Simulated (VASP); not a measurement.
# PtS (P4_2/mmc) in VASP: single point with PBE0

Aim: the single point of PtS with PBE0.

Program: VASP 6.6.1. These are calculated values, not measurements. Logs are shortened: lines on timing, memory, paths and dates and some standing lists are left out, and cuts for length are marked.

### Step 1. The crystal as given

Symmetry: P4_2/mmc, No. 131, tetragonal system. The conventional cell has a = 3.474 Å, b = 3.474 Å, c = 6.068 Å, α = 90.00°, β = 90.00°, γ = 90.00°. Around Pt (site symmetry mmm) lie 4 S at 2.31 Å. S (site symmetry -4m2) has 4 Pt at 2.31 Å as nearest neighbours.

The cell comes from a database or a generator and needn't be the stable form of this composition.

### Step 2. Single point, PBE0

POSCAR reads:

```
PtS
1.0
    3.4740500000      0.0000000000      0.0000000000
    0.0000000000      3.4740500000      0.0000000000
    0.0000000000      0.0000000000      6.0683000000
Pt S
2 2
Direct
    0.5000000000      1.0000000000      0.5000000000
    1.0000000000      0.5000000000      0.0000000000
    1.0000000000      0.0000000000      0.7500000000
    0.0000000000      0.0000000000      0.2500000000
```

INCAR.step1 reads:

```
SYSTEM = PtS
PREC = Accurate
ENCUT = 520
EDIFF = 1E-5
ISMEAR = 0
SIGMA = 0.02
LREAL = .False.
LASPH = .True.
NELM = 100
ALGO = Normal
ISIF = 2
LWAVE = .True.
LCHARG = .False.
GGA = PE
```

INCAR.step2 reads:

```
SYSTEM = PtS
PREC = Accurate
ENCUT = 520
EDIFF = 1E-7
ISMEAR = 0
SIGMA = 0.02
LREAL = .False.
LASPH = .True.
NELM = 100
ALGO = Normal
ISIF = 2
LWAVE = .False.
LCHARG = .False.
GGA = PE
LHFCALC = .True.
AEXX = 0.25
PRECFOCK = Fast
HFRCUT = -1
ISTART = 1
```

KPOINTS reads:

```
Automatic mesh
0
Gamma
  6 6 4
  0 0 0
```

Potentials or basis: VASP PAW PBE potentials, release 64 (Pt, S).

On the command line:

```
> cat potpaw_PBE.64/Pt/POTCAR potpaw_PBE.64/S/POTCAR > POTCAR
> cp INCAR.step1 INCAR
> mpirun -np 1 vasp_std > vasp.out
> cp INCAR.step2 INCAR
> mpirun -np 1 vasp_std > vasp.out
```

OUTCAR:

```text
SYSTEM = PtS
   PREC = Accurate
   ENCUT = 520
   EDIFF = 1E-7
   ISMEAR = 0
   LREAL = .False.
   LASPH = .True.
   NELM = 100
   ISIF = 2
   GGA = PE
   LHFCALC = .True.
   AEXX = 0.25
   PRECFOCK = Fast
   ISTART = 1

 ion  position               nearest neighbor table
   1  0.500  0.000  0.500-   3 2.31   4 2.31   3 2.31   4 2.31
   2  0.000  0.500  0.000-   3 2.31   4 2.31   3 2.31   4 2.31
   3  0.000  0.000  0.750-   1 2.31   2 2.31   2 2.31   1 2.31
   4  0.000  0.000  0.250-   1 2.31   2 2.31   2 2.31   1 2.31

  LATTYP: Found a simple tetragonal cell.
 ALAT       =     3.4740500000
 C/A-ratio  =     1.7467509103

  Lattice vectors:

 A1 = (   3.4740500000,   0.0000000000,   0.0000000000)
 A2 = (   0.0000000000,   3.4740500000,   0.0000000000)
 A3 = (   0.0000000000,   0.0000000000,   6.0683000000)

Analysis of symmetry for initial positions (statically):
=====================================================================
 Subroutine PRICEL returns:
 Original cell was already a primitive cell.

 Routine SETGRP: Setting up the symmetry group for a
 simple tetragonal supercell.

 Subroutine GETGRP returns: Found 16 space group operations
 (whereof  8 operations were pure point group operations)
 out of a pool of 16 trial point group operations.

The static configuration has the point symmetry D_2h.
 The point group associated with its full space group is D_4h.

Analysis of symmetry for dynamics (positions and initial velocities):
=====================================================================
 Subroutine PRICEL returns:
 Original cell was already a primitive cell.

 Routine SETGRP: Setting up the symmetry group for a
 simple tetragonal supercell.

 Subroutine GETGRP returns: Found 16 space group operations
 (whereof  8 operations were pure point group operations)
 out of a pool of 16 trial point group operations.

The dynamic configuration has the point symmetry D_2h.
 The point group associated with its full space group is D_4h.

 Subroutine INISYM returns: Found 16 space group operations
 (whereof  8 operations are pure point group operations),
 and found     1 'primitive' translations

----------------------------------------------------------------------------------------

                                     Primitive cell

  volume of cell :      73.2385

[... 100 lines left out ...]
   POTIM  = 0.5000    time-step for ionic-motion
   TEBEG  =    0.0;   TEEND  =   0.0 temperature during run
   PSTRESS=    0.0 pullay stress
   NELECT =      32.0000    total number of electrons
   NUPDOWN=      -1.0000    fix difference up-down
   EMIN   =  10.00;   EMAX   =-10.00  energy-range for DOS
   EFERMI =   0.00;   METHOD = LEGACY
   ISMEAR =     0;   SIGMA  =   0.02  broadening in eV -4-tet -1-fermi 0-gaus
   EFERMI_NEDOS =   21; number of points for ismear=-14 and -15
   IALGO  =     38    algorithm
   IMIX   =      1    mixing-type and parameters
     AMIX     =   0.40;   BMIX     =  1.00
     AMIX_MAG =   1.60;   BMIX_MAG =  1.00
  volume/ion in A,a.u.               =      18.31       123.56
  Fermi-wavevector in a.u.,A,eV,Ry     =   1.242258  2.347527 20.996574  1.543205
  Thomas-Fermi vector in A             =   2.376620
   LORBIT       =      0    0 simple, 1 ext, 2 COOP (PROOUT), +10 PAW based schemes
   GGA     = PE    functional components
   LHFCALC =     T    Hartree Fock is set to
   PRECFOCK=fast      Normal, Fast or Accurate (Low or Medium for compatibility)
   ENCUT4O =  -1.0   cutoff for four orbital integrals eV
   NKREDX  =     1    reduce k-point grid by
   NKREDY  =     1    reduce k-point grid by
   NKREDZ  =     1    reduce k-point grid by
   AEXX    =    0.2500 exact exchange contribution
   HFSCREEN=    0.0000 screening length (either q_TF or 0.3 A-1)
   HFSCREENC=   0.0000 screening length for correlation (either q_TF or 0.3 A-1)
   ENCUTFOCK=  -1.0 apply spherical cutoff to Coloumb kernel
   IVDW    =     0    specifies the selected vdW correction
   LEPSILON=     F    determine dielectric tensor
   LRPA    =     F    only Hartree local field effects (RPA)
 non-spin polarized calculation
 Gauss-broadening in eV      SIGMA  =   0.02
  energy-cutoff  :      520.00
  volume of cell :       73.24
 maximum number of plane-waves:      1991
 NGX is ok and might be reduce to    28
  NGX = 14; NGY = 14; NGZ = 24

 number of electron      32.0000006 magnetization

 Free energy of the ion-electron system (eV)
  ---------------------------------------------------
  ext. energy  EPLUGINS =         0.00000000
  ---------------------------------------------------
  free energy    TOTEN  =       -28.94762836 eV

  energy without entropy =      -28.94762836  energy(sigma->0) =      -28.94762836

 E-fermi :   5.8634     XC(G=0):  -8.6047

 val. band max:        5.7638022879   @ k =   0.5000   0.5000   0.0000
 cond. band min:       8.2889947921   @ k =   0.5000   0.5000   0.0000
 fundamental gap:      2.5251925042
 Fermi energy:         5.8633737457

 k-point     1 :       0.0000    0.0000    0.0000
  band No.  band energies     occupation
      1     -11.0582      2.00000
      2      -8.6240      2.00000
      3      -3.8148      2.00000
      4      -0.8771      2.00000
      5      -0.8771      2.00000
      6       0.9061      2.00000
[... 541 lines left out ...]
     19      11.3944      0.00000
     20      13.7019      0.00000

 [... further k-points ...]

------------------------ aborting loop because EDIFF is reached ----------------------------------------

  FORCE on cell =-STRESS in cart. coord.  units (eV):
  Direction    XX          YY          ZZ          XY          YZ          ZX
  --------------------------------------------------------------------------------------
  -------------------------------------------------------------------------------------
  Total        1.0619245      1.0619245      0.7528467      0.0000000      0.0000000      0.0000000
  in kB       23.2308466     23.2308466     16.4694061      0.0000000      0.0000000      0.0000000
  external PRESSURE =      20.9770331 kB  Pullay stress =       0.0000000 kB

 VOLUME and BASIS-vectors are now :
 -----------------------------------------------------------------------------
  energy-cutoff  :      520.00
  volume of cell :       73.24
      direct lattice vectors                 reciprocal lattice vectors
     3.474050000  0.000000000  0.000000000     0.287848477  0.000000000  0.000000000
     0.000000000  3.474050000  0.000000000     0.000000000  0.287848477  0.000000000
     0.000000000  0.000000000  6.068300000     0.000000000  0.000000000  0.164790798

 POSITION                                       TOTAL-FORCE (eV/Angst)
 -----------------------------------------------------------------------------------
      1.73703      0.00000      3.03415         0.000000      0.000000     -0.000000
      0.00000      1.73703      0.00000         0.000000      0.000000     -0.000000
      0.00000      0.00000      4.55122         0.000000      0.000000      0.000000
      0.00000      0.00000      1.51707         0.000000      0.000000      0.000000
 -----------------------------------------------------------------------------------
    total drift:                                0.000001      0.000000      0.000000

  FREE ENERGIE OF THE ION-ELECTRON SYSTEM (eV)
  ---------------------------------------------------
  free  energy   TOTEN  =       -28.9476283600 eV

  energy  without entropy=      -28.9476283600  energy(sigma->0) =      -28.94762836
```

Wall time 47 min (1 thread of AMD EPYC 9R14 (Zen 4), shared host); peak memory 0.21 GiB.

What came out:

| Property | Result |
| --- | --- |
| Free energy | -28.9476 eV |
| Pressure | 2.1 GPa |
| Band gap on the k mesh | 2.53 eV, direct |

Stress tensor (GPa, compression positive):
```
2.32 0.00 0.00
0.00 2.32 0.00
0.00 0.00 1.65
```

Levels at points of the mesh, in eV from the valence-band top:
```csv
k point,band 13,band 14,band 15,band 16,band 17,band 18,band 19,band 20
"(0.00, 0.00, 0.00)",-2.48,-2.17,-2.08,-1.15,5.53,5.53,5.89,7.22
"(0.50, 0.00, 0.00)",-2.52,-1.03,-0.52,-0.21,3.04,4.70,4.96,7.23
"(0.50, 0.50, 0.00)",-2.80,-2.29,0.00,0.00,2.53,2.83,6.63,7.96
"(0.00, 0.00, 0.50)",-2.30,-2.30,-0.26,-0.26,3.34,3.34,7.86,7.86
"(0.50, 0.00, 0.50)",-2.26,-2.05,-1.95,-0.58,4.25,5.57,5.63,7.94
"(0.50, 0.50, 0.50)",-1.12,-1.12,-0.27,-0.27,3.78,3.78,5.08,5.08
```

Caveat: the PAW data sets were made with another functional, which shifts forces and pressure a little; spin-orbit coupling is left out, which moves the levels of the heavy elements. A k mesh can miss the band edges.
